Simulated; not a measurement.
## ZnS with Ag replacing Zn — gradients around a point defect

Defect: Ag replacing Zn, cell charge -1, 24 atoms; a supercell of ZnS (space group P6_3mc) built from a COD entry, with the ions relaxed around the defect (PBE).

Space group P31m (No. 157); a = 6.6211, c = 12.5200 Å, γ = 120.00°.

```csv
site,Wyckoff,site symmetry,x,y,z
Zn1,3c,..m,0.6628,0.6628,0.0019
Zn4,3c,..m,0.6657,0.6657,0.4999
Ag,1a,3.m,0.0000,0.0000,0.2515
Zn8,2b,3..,0.3333,0.6667,0.2461
Zn10,3c,..m,0.0000,0.6694,0.7508
S13,3c,..m,0.6485,0.6485,0.1837
S16,3c,..m,0.6634,0.6634,0.6882
S19,1a,3.m,0.0000,0.0000,0.4507
S20,2b,3..,0.3333,0.6667,0.4367
S22,3c,..m,0.0000,0.6702,0.9361
```

One atom of each set is listed.

Method: Kohn–Sham DFT, PBE, plane waves and PAW, scalar-relativistic, 420 eV cutoff, Γ-centred 3×3×2 k-points, Fermi–Dirac smearing 0.01 eV, cell charge -1.

V_zz is the principal component of the electric field gradient with the largest magnitude, η = (V_xx − V_yy)/V_zz and C_Q = eQV_zz/h.

Moments used: Q(33S) = -69.40 mb; Q(67Zn) = 122.0 mb. A dash for C_Q marks nuclei without such a moment.

The last gradient column comes from a run on the pure host: its own cell of 8 atoms at the same lattice, PBE, 10×10×3 k-points, ions relaxed with PBE. Small differences can come from the two k-meshes.

Task: What gradients do the nuclei at and around the defect feel?

Result: The run is not spin-polarised.

```json
{"site": "Ag", "atoms alike": "1", "distance (Å)": "0.00", "to the next image (Å)": "6.62", "V_zz (10²¹ V/m²)": "0.98", "η": "0.00", "C_Q (MHz)": "–", "V_zz (η) in the pure host": "Zn -0.007 (0.00)"}
{"site": "S13", "atoms alike": "3", "distance (Å)": "2.48", "to the next image (Å)": "4.38", "V_zz (10²¹ V/m²)": "-4.06", "η": "0.75", "C_Q (MHz)": "6.81", "V_zz (η) in the pure host": "0.11 (0.00)"}
{"site": "S19", "atoms alike": "1", "distance (Å)": "2.49", "to the next image (Å)": "7.08", "V_zz (10²¹ V/m²)": "-4.67", "η": "0.00", "C_Q (MHz)": "7.84", "V_zz (η) in the pure host": "0.18 (0.00)"}
{"site": "Zn4", "atoms alike": "3", "distance (Å)": "3.82", "to the next image (Å)": "5.39", "V_zz (10²¹ V/m²)": "-1.73", "η": "0.52", "C_Q (MHz)": "-5.12", "V_zz (η) in the pure host": "0.15 (0.00)"}
{"site": "Zn8", "atoms alike": "2", "distance (Å)": "3.82", "to the next image (Å)": "3.82", "V_zz (10²¹ V/m²)": "2.93", "η": "0.00", "C_Q (MHz)": "8.65", "V_zz (η) in the pure host": "-0.007 (0.00)"}
{"site": "Zn1", "atoms alike": "3", "distance (Å)": "3.84", "to the next image (Å)": "5.39", "V_zz (10²¹ V/m²)": "-2.49", "η": "0.39", "C_Q (MHz)": "-7.36", "V_zz (η) in the pure host": "0.15 (0.00)"}
{"site": "S16", "atoms alike": "3", "distance (Å)": "5.90", "to the next image (Å)": "7.01", "V_zz (10²¹ V/m²)": "-1.01", "η": "0.41", "C_Q (MHz)": "1.70", "V_zz (η) in the pure host": "0.11 (0.00)"}
{"site": "Zn10", "atoms alike": "3", "distance (Å)": "6.62", "to the next image (Å)": "6.64", "V_zz (10²¹ V/m²)": "-0.87", "η": "0.21", "C_Q (MHz)": "-2.57", "V_zz (η) in the pure host": "-0.007 (0.00)"}
```

The nearest sites are listed, then the nearest (where missing) and the farthest of each element: 8 of 10 sites, with |V_zz| up to 0.73 on the others.

Against the pure host, among the host's own atoms, the gradient tensor moves most on S19 at 2.49 Å, by 4.85 along its most changed direction (V_zz from 0.18 to -4.67); on Zn10, the farthest listed (6.62 Å), it moves by 0.86. On S13 and Zn4 the largest value lies along another axis than in the host, so the two V_zz can't be compared directly. On S19, Zn1 and S16 the defect's part outweighs the host's, and V_zz turns sign along the same axis.

The impurity has 4 S at 2.48–2.49 Å.

The defect repeats with the cell of 24 atoms, so it feels its images. Zn8 and Zn10 lie about as near to a second image as to the first, so V_zz and η there (zeros too) aren't those beside a lone defect. The relaxation keeps the site symmetry 3m of the start, so the impurity can move only along its axis; a start off the site could end lower. A uniform background compensates the cell's charge. Without spin–orbit coupling (the program notes it for Ag) the gradients can shift by some per cent, and by up to a factor of two, as the program warns.

Cost: of two timed runs behind this (inputs of 8 to 24 atoms), the shorter took 65 s of wall time and the longer 2.6 min, on one thread of Arm Neoverse N1 or Arm Neoverse V1. Launch command: `dft run input.yaml --threads 1 --pin off --max-ram 3072MiB --backend cpu --events-out ev --progress --plain --runs-dir out`. The machines were shared, so the times are rough. The program was a development build.
